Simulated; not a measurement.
Debugging a convergence test of the plane-wave cutoff of KCaCl3, space group Pm-3m (unnamed code's Python interface).

The script, `ecut_kcacl3.py`:
```python
'''Cutoff test for KCaCl3.'''

import csv

import dft as az


def main() -> None:
    lattice = az.Lattice.of(
        (5.393523, 0.0, 0.0),
        (0.0, 5.393523, 0.0),
        (0.0, 0.0, 5.393523),
    )
    sites = [
        ('K', (0.0, 0.0, 0.0)),
        ('Ca', (0.5, 0.5, 0.5)),
        ('Cl', (0.0, 0.5, 0.5)),
        ('Cl', (0.5, 0.0, 0.5)),
        ('Cl', (0.5, 0.5, 0.0)),
    ]
    crystal = az.Crystal(lattice=lattice)
    for symbol, position in sites:
        crystal = crystal.atom(symbol, position)

    model = (
        crystal.calculation()
        .functional('pbesol')
        .kpoints(mesh=(4, 4, 4))  # sampling of the Brillouin zone
        .occupations('Fixed')  # whole-number filling, right only where there is a gap
        .scf(max_iterations=3)
        .forces()  # eV per angstrom
        .stress()
    )

    rows = []
    for value in [250, 325, 400, 475, 550]:
        rep = model.basis(value).run().report
        rows.append((value, rep['free_energy_ev'] / len(rep['lattice']['sites']), rep['n_iterations'], sum(rep['stress_gpa'][i][i] for i in range(3)) / 3, max(abs(f) for row in rep['forces_ev_ang'] for f in row), rep['n_pw']))

    with open('ecut.csv', 'w', newline='') as handle:
        writer = csv.writer(handle)
        writer.writerow(['cutoff (eV)', 'F/atom (eV)', 'iterations', 'P (GPa)', 'max component (eV/A)', 'plane waves'])
        writer.writerows([round(v, 5) if isinstance(v, float) else v for v in row] for row in rows)

    # the last row is the reference
    for row in rows[:-1]:
        shift = 1000 * (row[1] - rows[-1][1])
        print(f'{row[0]}: {shift:+.2f} meV/atom' + ('  (within 5 meV)' if abs(shift) < 5 else ''))


if __name__ == '__main__':
    main()
```

```console
$ python ecut_kcacl3.py
DeckWarning: basis.ecutwfc = 250 eV is below the records' recommended 420 eV, and the density's cutoff is lower with it unless basis.ecutrho_ratio is high enough to keep the records' density cutoff: compare with a run at a higher cutoff
Traceback (most recent call last):
  File "ecut_kcacl3.py", line 52, in <module>
    main()
    ~~~~^^
  File "ecut_kcacl3.py", line 37, in main
    rep = model.basis(value).run().report
          ~~~~~~~~~~~~~~~~~~~~~~^^
  ...
dft.NonConvergedError: did not converge after 3 iterations: dr2 = 1.50e-4 (threshold 1.00e-7), under the density mixer `msr1`, which `scf.mixing.algorithm: auto` chose by the deck's other keys (type `scf.mixing.algorithm: msr1` to keep it); at k-index 0, counted from 0 in this SCF's own list of k-points, the highest band that the last eigensolve's fill by count filled, 0.796125 eV, and the lowest that it left empty, 5.733690 eV, lay 4.938e0 eV apart, the closest at any k-point: where those lie closer than the levels still move from one iteration to the next, and no symmetry of the run holds them equal, such a fill need not settle, and opposed starting moments at zero total moment, or else a narrow smearing, may settle it (`scf.occupations.method`, Limitations, in the input reference); raise `scf.max_iter`, which need not help a stalled SCF, or adjust the mixing (`scf.mixing`) or, under a smearing, its width (`scf.occupations.width`, in either direction: another width is another result); this SCF holds its density and magnetisation to the symmetry operations that it keeps, and cannot end on a state that breaks one of them: if the state sought breaks one, re-run with [...]
$ echo $?
1
```
(Warnings from the package without file and line, shortened; library frames cut from the traceback.)

Why does it end like this?

The fault: the SCF is allowed too few iterations. The correction:

```diff
--- before
+++ after
@@ -29,3 +29,2 @@
         .occupations('Fixed')  # whole-number filling, right only where there is a gap
-        .scf(max_iterations=3)
         .forces()  # eV per angstrom
```

The mended script runs so:

Running `python ecut_kcacl3.py` prints:
```text
DeckWarning: basis.ecutwfc = 250 eV is below the records' recommended 420 eV, and the density's cutoff is lower with it unless basis.ecutrho_ratio is high enough to keep the records' density cutoff: compare with a run at a higher cutoff
DeckWarning: basis.ecutwfc = 325 eV is below the records' recommended 420 eV, and the density's cutoff is lower with it unless basis.ecutrho_ratio is high enough to keep the records' density cutoff: compare with a run at a higher cutoff
DeckWarning: basis.ecutwfc = 400 eV is below the records' recommended 420 eV, and the density's cutoff is lower with it unless basis.ecutrho_ratio is high enough to keep the records' density cutoff: compare with a run at a higher cutoff
250: +103.19 meV/atom
325: +3.83 meV/atom  (within 5 meV)
400: +0.12 meV/atom  (within 5 meV)
475: +0.06 meV/atom  (within 5 meV)
```
(Warnings from the package without file and line.)

`ecut.csv`, as written:
```csv
cutoff (eV),F/atom (eV),iterations,P (GPa),max component (eV/A),plane waves
250,-1300.52929,6,-1.14492,0.0,1365
325,-1300.62864,6,-1.17473,0.0,2103
400,-1300.63236,6,-1.17461,0.0,2897
475,-1300.63241,6,-1.17471,0.0,3743
550,-1300.63247,6,-1.17456,0.0,4625
```

Notes:
- Forces vanish by symmetry here and test nothing.
- Pressure is positive in compression.
- The structure comes from a database of computed cells and needn't be a stable or known phase.
- Shifts are counted from the last row, which is itself no proven limit.
- The whole script took 9 s on 1 thread of Arm Neoverse V2 (shared host), peak memory 0.48 GiB.
